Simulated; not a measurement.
The system is ThSb.

```
CELL_PARAMETERS angstrom
0.00000 3.15900 3.15900
3.15900 0.00000 3.15900
3.15900 3.15900 0.00000
ATOMIC_POSITIONS crystal
Th 0.00000 0.00000 0.00000
Sb 0.50000 0.50000 0.50000
```

* Program: an electronic-structure code
* Task: relaxation of cell and atoms
* Functional: r2SCAN
* Dispersion: D4
* Potentials or basis: built-in PAW
* Cutoff: 500 eV (not typed: the program's choice for these potentials)
* k mesh: 7 × 7 × 7
* Occupations: fermi-dirac, width 0.05 eV
* Spin: no spin polarisation

At the start: volume 31.52 Å³/atom.

**Question.** How do energy, volume and symmetry change on relaxing?

**Answer.** It ends after 4 steps and the volume is 32.10 Å³/atom (+1.8 %); space group Fm-3m (No. 225, to 0.05 Å).

The path:
| step | energy change (eV) | largest force (eV/Å) | volume (Å³) |
| --- | --- | --- | --- |
| 1 | 0.0000 | 0.0000 | 63.05 |
| 2 | -0.0055 | 0.0000 | 64.25 |
| 3 | -0.0055 | 0.0000 | 64.20 |
| 4 | -0.0057 | 0.0000 | 64.20 |

Final structure:
```
Th Sb
1.0
     0.00000    3.17811    3.17811
     3.17811    0.00000    3.17811
     3.17811    3.17811    0.00000
Th Sb
1 1
Cartesian
  0.0000 0.0000 0.0000
  3.1781 3.1781 3.1781
```

Caveat: the magnetic or orbital state may not be the lowest; the plane-wave basis is chosen anew once the cell has moved, so the energies of steps on either side of that aren't comparable; pairwise dispersion overbinds metals, which lowers pressure and volume; the PAW data sets come from PBE, with cores solved anew for the run's functional, which leaves a small shift of forces and pressure.

Cost: the r2SCAN+D4 cell relaxation behind this (2 atoms in its input) took 14 s of wall time on 2 threads of Arm Neoverse V2, with a peak memory of 0.56 GiB. Launch command: `dft run input.yaml --threads 2 --pin off --max-ram 5632MiB --backend cpu --events-out ev --progress --plain --runs-dir out`. The host was shared, and the program was a development build.
